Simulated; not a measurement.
Crystal: NbRh.

```
Rh Nb
1.0
     2.84200    0.00000    0.00000
     0.00000    2.84200    0.00000
     0.00000    0.00000    3.80900
Rh Nb
1 1
Direct
  0.50000 0.50000 0.50000
  0.00000 0.00000 0.00000
```

Base run:

```yaml
Program: an electronic-structure code
Functional: RPBE
Potentials_or_basis: built-in PAW
Cutoff: "420 eV (not typed: the program's choice for these potentials)"
k_mesh: 9 × 9 × 7
Occupations: fermi-dirac, width 0.05 eV
Spin: no spin polarisation
```

Its results: band gap on the k mesh none (metal or under the smearing width); pressure 11.0 GPa.

Problem. The run is repeated on the same cell with these changes: functional from RPBE to PBE. What comes out?

Solution. Band gap on the k mesh none (metal or under the smearing width); pressure 7.3 GPa.

PBE binds more tightly than RPBE, so the same cell stands under less pressure.

Caveats: the PAW data sets come from PBE, with cores solved anew for the run's functional, which leaves a small shift of forces and pressure (some runs).

Wall-clock times with 2 atoms in the input: PBE band structure, 1.9 s on 2 threads of Arm Neoverse V2; RPBE band structure, 2.3 s on 2 threads of Arm Neoverse V1. Each time covers all that its run computed. The hosts were shared with other jobs. The program was a development build.
